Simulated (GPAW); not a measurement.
# SrB6 (Pm-3m) in GPAW: phonons with PBE

Aim: the phonons of SrB6 with PBE.

All numbers are computed with GPAW 26.7.0; they aren't measurements. Logs are shortened: lines on timing, memory, paths and dates and some standing lists are left out, and cuts for length are marked. The log counts tension as positive stress, the text compression.

**1. Starting point**

The structure is cubic, space group Pm-3m (No. 221). The conventional cell has a = 4.190 Å, b = 4.190 Å, c = 4.190 Å, α = 90.00°, β = 90.00°, γ = 90.00°. Sr (site symmetry m-3m) has 24 B at 3.09 Å as nearest neighbours. Around B (site symmetry 4mm) lie 5 B at 1.73 to 1.74 Å.

**2. Phonons, PBE**

run.py

```python
import json
import numpy as np
from ase import Atoms
from ase.constraints import FixSymmetry
from ase.io import read, write
from ase.optimize import BFGS
from phonopy import Phonopy
from phonopy.structure.atoms import PhonopyAtoms
from gpaw import GPAW, PW

atoms = read('POSCAR')

calc = GPAW(mode=PW(680),
            xc='PBE',
            kpts={'size': (5, 5, 5), 'gamma': True},
            occupations={'name': 'fermi-dirac', 'width': 0.05},
            nbands=29,
            convergence={'density': 1e-06, 'eigenstates': 1e-09},
            maxiter=150,
            txt='gpaw.txt')
atoms.calc = calc
atoms.set_constraint(FixSymmetry(atoms))
BFGS(atoms, trajectory='relax.traj', logfile='-').run(fmax=0.005, steps=40)
atoms.set_constraint()
energy = atoms.get_potential_energy()
forces = atoms.get_forces()
stress = atoms.get_stress()
calc.write('gs.gpw')
write('result.traj', atoms)
print('Cell:', atoms.cell.cellpar().round(4))
print(atoms.get_scaled_positions().round(5))

def force_constants(scale):
    unit = PhonopyAtoms(symbols=atoms.get_chemical_symbols(), cell=atoms.cell[:] * scale**(1 / 3),
                        scaled_positions=atoms.get_scaled_positions())
    ph = Phonopy(unit, supercell_matrix=np.diag([1, 1, 1]), primitive_matrix=np.eye(3), symprec=1e-4)
    ph.generate_displacements(distance=0.02)
    forces = []
    for i, sc in enumerate(ph.supercells_with_displacements):
        a = Atoms(sc.symbols, cell=sc.cell, scaled_positions=sc.scaled_positions, pbc=True)
        c = GPAW(mode=PW(680),
                 xc='PBE',
                 kpts={'size': (5, 5, 5), 'gamma': True},
                 occupations={'name': 'fermi-dirac', 'width': 0.05},
                 nbands=29,
                 convergence={'density': 1e-06, 'eigenstates': 1e-09},
                 maxiter=150,
                 txt=f'disp-{scale:.3f}-{i:02d}.txt')
        a.calc = c
        f = a.get_forces()
        forces.append(f - f.mean(axis=0))
        print(f'displacement {i}: drift', f.mean(axis=0).round(5), flush=True)
    ph.forces = forces
    ph.produce_force_constants()
    ph.symmetrize_force_constants()
    return ph

qpoints = [[0.0, 0.0, 0.0]]
results = {}
for scale in [1.0]:
    ph = force_constants(scale)
    ph.run_qpoints(qpoints)
    nu = ph.qpoints.frequencies * 33.35641  # THz to cm^-1
    results[f'{scale:.3f}'] = nu.tolist()
    for qp, f in zip(qpoints, nu):
        print(scale, np.round(qp, 4), f.round(2))
json.dump(results, open('phonons.json', 'w'))
```

POSCAR

```
SrB6
1.0
    4.1900000000      0.0000000000      0.0000000000
    0.0000000000      4.1900000000      0.0000000000
    0.0000000000      0.0000000000      4.1900000000
Sr B
1 6
Direct
    0.0000000000      0.0000000000      0.0000000000
    0.5000000000      0.7930000000      0.5000000000
    0.5000000000      0.2070000000      0.5000000000
    0.7930000000      0.5000000000      0.5000000000
    0.2070000000      0.5000000000      0.5000000000
    0.5000000000      0.5000000000      0.7930000000
    0.5000000000      0.5000000000      0.2070000000
```

Potentials or basis: GPAW PAW data sets (gpaw-data 1.2.1), pw.

On the command line:

```console
OMP_NUM_THREADS=1 python run.py
```

gpaw.txt:

```text
__  _  _
 | _ |_)|_||  |
 |__||  | ||/\| - 26.7.0

Input parameters:
  mode=PW(ecut=680.0),
  convergence={'density': 1e-06, 'eigenstates': 1e-09},
  kpts=MonkhorstPack(size=(5, 5, 5), gamma=True),
  maxiter=150,
  nbands=29,
  occupations=Occupations(name='fermi-dirac', width=0.05),
  xc=XC(name='PBE')

Diagonalizing LCAO Hamiltonian
Converting LCAO to pw mode
    .---------.
   /|         |
  / |         |
 *  |  BB     |
 |  |B    B   |
 |  .--B------.
 | /         /
 |/         /
 Sr--------*

Atoms  # Å, Bohr magnetons
|   | symbol |        x |        y |        z |    initial magnetic moments |
|---|--------|----------|----------|----------|-----------------------------|
| 0 |     Sr | 0.000000 | 0.000000 | 0.000000 | ( 0.0000,  0.0000,  0.0000) |
| 1 |      B | 2.095000 | 3.322670 | 2.095000 | ( 0.0000,  0.0000,  0.0000) |
| 2 |      B | 2.095000 | 0.867330 | 2.095000 | ( 0.0000,  0.0000,  0.0000) |
| 3 |      B | 3.322670 | 2.095000 | 2.095000 | ( 0.0000,  0.0000,  0.0000) |
| 4 |      B | 0.867330 | 2.095000 | 2.095000 | ( 0.0000,  0.0000,  0.0000) |
| 5 |      B | 2.095000 | 2.095000 | 3.322670 | ( 0.0000,  0.0000,  0.0000) |
| 6 |      B | 2.095000 | 2.095000 | 0.867330 | ( 0.0000,  0.0000,  0.0000) |

Unit cell  # Å
| periodic |        x |        y |        z |  lengths |    angles |
|----------|----------|----------|----------|----------|-----------|
|      yes | 4.190000 | 0.000000 | 0.000000 | 4.190000 | 90.000000 |
|      yes | 0.000000 | 4.190000 | 0.000000 | 4.190000 | 90.000000 |
|      yes | 0.000000 | 0.000000 | 4.190000 | 4.190000 | 90.000000 |

Number of symmetries: 48
Symmetry operations  # r_c * U_cc + t_c -> r_c
|    | kind |            matrix            |
|----|------|------------------------------|
|  0 |  E   |  1, 0, 0,  0, 1, 0,  0, 0, 1 |
|  1 |  σ   |  1, 0, 0,  0, 1, 0,  0, 0,-1 |
|  2 |  σ   |  1, 0, 0,  0, 0, 1,  0, 1, 0 |
|  3 |  C4  |  1, 0, 0,  0, 0, 1,  0,-1, 0 |
|  4 |  C4  |  1, 0, 0,  0, 0,-1,  0, 1, 0 |
|  5 |  σ   |  1, 0, 0,  0, 0,-1,  0,-1, 0 |
|  6 |  σ   |  1, 0, 0,  0,-1, 0,  0, 0, 1 |
|  7 |  C2  |  1, 0, 0,  0,-1, 0,  0, 0,-1 |
|  8 |  σ   |  0, 1, 0,  1, 0, 0,  0, 0, 1 |
|  9 |  C2  |  0, 1, 0,  1, 0, 0,  0, 0,-1 |
| 10 |  C3  |  0, 1, 0,  0, 0, 1,  1, 0, 0 |
| 11 |  S6  |  0, 1, 0,  0, 0, 1, -1, 0, 0 |
| 12 |  S6  |  0, 1, 0,  0, 0,-1,  1, 0, 0 |
| 13 |  C3  |  0, 1, 0,  0, 0,-1, -1, 0, 0 |
| 14 |  C4  |  0, 1, 0, -1, 0, 0,  0, 0, 1 |
| 15 |  S4  |  0, 1, 0, -1, 0, 0,  0, 0,-1 |
| 16 |  C3  |  0, 0, 1,  1, 0, 0,  0, 1, 0 |
| 17 |  S6  |  0, 0, 1,  1, 0, 0,  0,-1, 0 |
| 18 |  σ   |  0, 0, 1,  0, 1, 0,  1, 0, 0 |
| 19 |  C4  |  0, 0, 1,  0, 1, 0, -1, 0, 0 |
| 20 |  C2  |  0, 0, 1,  0,-1, 0,  1, 0, 0 |
| 21 |  S4  |  0, 0, 1,  0,-1, 0, -1, 0, 0 |
| 22 |  S6  |  0, 0, 1, -1, 0, 0,  0, 1, 0 |
| 23 |  C3  |  0, 0, 1, -1, 0, 0,  0,-1, 0 |
| 24 |  S6  |  0, 0,-1,  1, 0, 0,  0, 1, 0 |
| 25 |  C3  |  0, 0,-1,  1, 0, 0,  0,-1, 0 |
| 26 |  C4  |  0, 0,-1,  0, 1, 0,  1, 0, 0 |
| 27 |  σ   |  0, 0,-1,  0, 1, 0, -1, 0, 0 |
| 28 |  S4  |  0, 0,-1,  0,-1, 0,  1, 0, 0 |
| 29 |  C2  |  0, 0,-1,  0,-1, 0, -1, 0, 0 |
| 30 |  C3  |  0, 0,-1, -1, 0, 0,  0, 1, 0 |
| 31 |  S6  |  0, 0,-1, -1, 0, 0,  0,-1, 0 |
| 32 |  C4  |  0,-1, 0,  1, 0, 0,  0, 0, 1 |
| 33 |  S4  |  0,-1, 0,  1, 0, 0,  0, 0,-1 |
| 34 |  S6  |  0,-1, 0,  0, 0, 1,  1, 0, 0 |
| 35 |  C3  |  0,-1, 0,  0, 0, 1, -1, 0, 0 |
| 36 |  C3  |  0,-1, 0,  0, 0,-1,  1, 0, 0 |
| 37 |  S6  |  0,-1, 0,  0, 0,-1, -1, 0, 0 |
| 38 |  σ   |  0,-1, 0, -1, 0, 0,  0, 0, 1 |
| 39 |  C2  |  0,-1, 0, -1, 0, 0,  0, 0,-1 |
| 40 |  σ   | -1, 0, 0,  0, 1, 0,  0, 0, 1 |
| 41 |  C2  | -1, 0, 0,  0, 1, 0,  0, 0,-1 |
| 42 |  C2  | -1, 0, 0,  0, 0, 1,  0, 1, 0 |
| 43 |  S4  | -1, 0, 0,  0, 0, 1,  0,-1, 0 |
| 44 |  S4  | -1, 0, 0,  0, 0,-1,  0, 1, 0 |
| 45 |  C2  | -1, 0, 0,  0, 0,-1,  0,-1, 0 |
| 46 |  C2  | -1, 0, 0,  0,-1, 0,  0, 0, 1 |
| 47 |  i   | -1, 0, 0,  0,-1, 0,  0, 0,-1 |

BZ-sampling:
  Number of BZ points: 125
  Number of IBZ points: 10

  Monkhorst-Pack size: [5, 5, 5]
  Monkhorst-Pack shift: [0, 0, 0]

K-points  # in reciprocal-cell coordinates
|   |                                coordinates |     weight |
|---|--------------------------------------------|------------|
| 0 | (  0.00000000,   0.00000000,   0.00000000) | 0.00800000 |
| 1 | (  0.20000000,   0.00000000,   0.00000000) | 0.04800000 |
| 2 | (  0.20000000,   0.20000000,   0.00000000) | 0.09600000 |
| 3 | (  0.20000000,   0.20000000,   0.20000000) | 0.06400000 |
| 4 | (  0.40000000,   0.00000000,   0.00000000) | 0.04800000 |
| 5 | (  0.40000000,   0.20000000,   0.00000000) | 0.19200000 |
| 6 | (  0.40000000,   0.20000000,   0.20000000) | 0.19200000 |
| 7 | (  0.40000000,   0.40000000,   0.00000000) | 0.09600000 |
| 8 | (  0.40000000,   0.40000000,   0.20000000) | 0.19200000 |
| 9 | (  0.40000000,   0.40000000,   0.40000000) | 0.06400000 |

Plane wave coefficients: 2986
Cutoff: 680.0 eV

Spin-components: 1 (collinear spins)
Bands:           29
Projectors:      35
Spin-degeneracy: 2
Datatype:        complex128

Parallelization:
  kpt:    1
  domain: 1
  band:   1

Density:
  Valence electrons: 28.0
  Components: 1
  Grid points: [27 27 27]
  Charge: 0.0  # |e|

Potential:
  Grid points: [27 27 27]

species:
  Sr:
    name:    Strontium
    Z:       38.0
    valence: 10
    core:    28
    charge:  0.0  # [|e|]
    compensation charges:
      type: gauss
      rc: 0.40  # [Å]
      lmax: 2
    cutoffs:
      filter: 2.39  # [Å]
      core: 1.85  # [Å]
    projectors
    | kind |    occ | energy [eV] | rcut [Å] |
    |------|--------|-------------|----------|
    |   4s |  2.000 |     -40.883 |    1.291 |
    |   5s |  2.000 |      -3.525 |    1.291 |
    |   4p |  6.000 |     -22.826 |    1.291 |
    |    p |        |       4.386 |    1.291 |
    |    d |        |       0.000 |    1.254 |

    Using partial waves for Sr as LCAO basis

  B:
    name:    Boron
    Z:       5.0
    valence: 3
    core:    2
    charge:  0.0  # [|e|]
    compensation charges:
      type: gauss
      rc: 0.20  # [Å]
      lmax: 2
    cutoffs:
      filter: 1.14  # [Å]
      core: 1.38  # [Å]
    projectors
    | kind |    occ | energy [eV] | rcut [Å] |
    |------|--------|-------------|----------|
    |   2s |  2.000 |      -9.443 |    0.635 |
    |   2p |  1.000 |      -3.606 |    0.635 |
    |    s |        |      17.768 |    0.635 |
    |    p |        |      23.605 |    0.635 |
    |    d |        |       0.000 |    0.635 |

    Using partial waves for B as LCAO basis

Reference energy: -90513.707411  # eV

eigensolver:
  PPCG
  Converge bands: occupied
  niter=2

density mixing:
  MSR1-Mixer
  Pratt-step length: 0.05
  Maximum mixing coefficient: 0.75
  Old densities: 10
  SVD Regularization: 0.005
  Good broyden scale: 1.0
  Trust region scale: 1.0
  Backstep threshold: 4.0
  History deletion threshold: 6.0
  Fourier metric: weight=20.0, sigma=0.015

occupation numbers:
  Fermi-Dirac:
    width: 0.0500  # eV

poisson solver:
  ecut: 5440.0  # eV

xc functional:
  name: PBE with 2 nearest neighbor stencil

convergence criteria:
- Maximum integral of absolute [dens]ity change: 1e-06 electrons / valence electron
- Maximum integral of absolute [eigenst]ate change: 1e-09 eV^2 / valence electron
- Maximum [total energy] change in last 3 cyles: 0.0005 eV / valence electron
maximum number of iterations: 150

SCF iterations
|iter     | |      energy | eigst |  dens |
|---------|-|-------------|-------|-------|
|iter:   1| |  -49.246348 | +0.21 |       |
|iter:   2| |  -48.402699 | -1.45 | -0.79 |
|iter:   3| |  -44.963985 | -0.96 | -0.84 |
|iter:   4| |  -44.960940 | -2.98 | -1.67 |
|iter:   5| |  -44.964625c| -3.84 | -1.99 |
|iter:   6| |  -44.964835c| -4.98 | -2.68 |
|iter:   7| |  -44.964811c| -6.18 | -3.50 |
|iter:   8| |  -44.964814c| -7.88 | -4.11 |
|iter:   9| |  -44.964814c| -8.67 | -4.62 |
|iter:  10| |  -44.964814c| -9.45c| -5.56 |
|iter:  11| |  -44.964814c| -9.95c| -6.05c|

Converged in 11 steps
Energy contributions relative to reference atoms: (reference = -90513.707411)

Energy contributions:
  Kinetic:          41.639419
  Coulomb:         -32.272700
  Zero:             -0.230649
  External:          0.000000
  Xc:              -54.100437
  Entropy:          -0.000893
  Spinorbit:         0.000000
  ----------------------------
  Free energy:     -44.965261
  Extrapolated:    -44.964814
[... 72 lines left out ...]
convergence criteria:
- Maximum integral of absolute [dens]ity change: 1e-06 electrons / valence electron
- Maximum integral of absolute [eigenst]ate change: 1e-09 eV^2 / valence electron
- Maximum [total energy] change in last 3 cyles: 0.0005 eV / valence electron
maximum number of iterations: 150

SCF iterations
|iter     | |      energy | eigst |  dens |
|---------|-|-------------|-------|-------|
|iter:   1| |  -45.030225 | -2.61 |       |
|iter:   2| |  -45.025057 | -4.79 | -2.05 |
|iter:   3| |  -45.008219 | -3.56 | -2.11 |
|iter:   4| |  -45.006644 | -4.30 | -2.66 |
|iter:   5| |  -45.006686c| -5.67 | -3.13 |
|iter:   6| |  -45.006666c| -7.04 | -3.77 |
|iter:   7| |  -45.006666c| -7.92 | -4.34 |
|iter:   8| |  -45.006666c| -9.81c| -5.03 |
|iter:   9| |  -45.006666c|-10.02c| -5.62 |
|iter:  10| |  -45.006666c|-10.52c| -6.15c|

Converged in 10 steps
Energy contributions relative to reference atoms: (reference = -90513.707411)

Energy contributions:
  Kinetic:          40.082480
  Coulomb:         -31.198678
  Zero:             -0.234244
  External:          0.000000
  Xc:              -53.654295
  Entropy:          -0.003854
  Spinorbit:         0.000000
  ----------------------------
  Free energy:     -45.008593
  Extrapolated:    -45.006666
[... 72 lines left out ...]
convergence criteria:
- Maximum integral of absolute [dens]ity change: 1e-06 electrons / valence electron
- Maximum integral of absolute [eigenst]ate change: 1e-09 eV^2 / valence electron
- Maximum [total energy] change in last 3 cyles: 0.0005 eV / valence electron
maximum number of iterations: 150

SCF iterations
|iter     | |      energy | eigst |  dens |
|---------|-|-------------|-------|-------|
|iter:   1| |  -45.009063c| -3.91 |       |
|iter:   2| |  -45.008791c| -6.10 | -2.72 |
|iter:   3| |  -45.007879c| -4.92 | -2.79 |
|iter:   4| |  -45.007757c| -5.64 | -3.32 |
|iter:   5| |  -45.007763c| -6.92 | -3.79 |
|iter:   6| |  -45.007761c| -8.31 | -4.39 |
|iter:   7| |  -45.007761c| -9.11c| -4.93 |
|iter:   8| |  -45.007761c| -9.59c| -5.54 |
|iter:   9| |  -45.007761c|-10.66c| -6.25c|

Converged in 9 steps
Energy contributions relative to reference atoms: (reference = -90513.707411)
[... 84 lines left out ...]
convergence criteria:
- Maximum integral of absolute [dens]ity change: 1e-06 electrons / valence electron
- Maximum integral of absolute [eigenst]ate change: 1e-09 eV^2 / valence electron
- Maximum [total energy] change in last 3 cyles: 0.0005 eV / valence electron
maximum number of iterations: 150

SCF iterations
|iter     | |      energy | eigst |  dens |
|---------|-|-------------|-------|-------|
|iter:   1| |  -45.007755c| -6.38 |       |
|iter:   2| |  -45.007752c| -8.57 | -3.97 |
|iter:   3| |  -45.007739c| -7.40 | -4.03 |
|iter:   4| |  -45.007736c| -8.12 | -4.56 |
|iter:   5| |  -45.007736c| -9.38c| -5.03 |
|iter:   6| |  -45.007736c| -9.47c| -5.61 |
|iter:   7| |  -45.007736c|-10.38c| -6.15c|

Converged in 7 steps
Energy contributions relative to reference atoms: (reference = -90513.707411)

Energy contributions:
  Kinetic:          39.748425
  Coulomb:         -30.967894
  Zero:             -0.235285
  External:          0.000000
  Xc:              -53.550511
  Entropy:          -0.004943
  Spinorbit:         0.000000
  ----------------------------
  Free energy:     -45.010207
  Extrapolated:    -45.007736
[... 33 lines left out ...]
Forces  # eV/Ang
|        x |        y |        z |
|----------|----------|----------|
| -0.00000 | -0.00000 | -0.00000 |  # Sr   0
|  0.00000 |  0.00014 |  0.00000 |  # B    1
|  0.00000 | -0.00014 |  0.00000 |  # B    2
|  0.00014 |  0.00000 |  0.00000 |  # B    3
| -0.00014 |  0.00000 |  0.00000 |  # B    4
|  0.00000 | -0.00000 |  0.00014 |  # B    5
|  0.00000 |  0.00000 | -0.00014 |  # B    6

Stress tensor  # eV/Ang^3
|         x |         y |         z |
|-----------|-----------|-----------|
| -0.005205 | -0.000000 |  0.000000 |
| -0.000000 | -0.005205 |  0.000000 |
|  0.000000 |  0.000000 | -0.005205 |

# Writing to gs.gpw (mode='')
```

Run time: 3.3 min. Hardware: 1 thread of AMD EPYC 7R13 (Zen 3), shared host; peak memory 0.41 GiB.

What came out:

* Free energy: -45.0102 eV
* Pressure after relaxing: 0.8 GPa
* Band gap on the k mesh: 0.14 eV, direct
* Highest phonon frequency at Γ, LO-TO splitting left out: 1156 cm⁻¹

Final structure:
```
Sr B
1.0
     4.19000    0.00000    0.00000
     0.00000    4.19000    0.00000
     0.00000    0.00000    4.19000
Sr B
1 6
Direct
  0.00000 0.00000 0.00000
  0.50000 0.79692 0.50000
  0.50000 0.20308 0.50000
  0.79692 0.50000 0.50000
  0.20308 0.50000 0.50000
  0.50000 0.50000 0.79692
  0.50000 0.50000 0.20308
```

Phonon frequencies in cm⁻¹ (negative: imaginary):
```
              q point                                                                       frequencies
(0.000, 0.000, 0.000)  0 0 0 161 161 161 469 469 469 607 607 607 776 776 776 867 867 867 1078 1078 1156
```

Caveat: the cutoff is short for stress and forces, so pressures can be off by a GPa or more; the LO-TO splitting is left out; an odd mesh through Γ misses points on the zone boundary, where band edges often lie.

**3. How close it comes**

Step 2. The gap isn't set beside the deposited one, since this odd mesh misses points on the zone boundary.
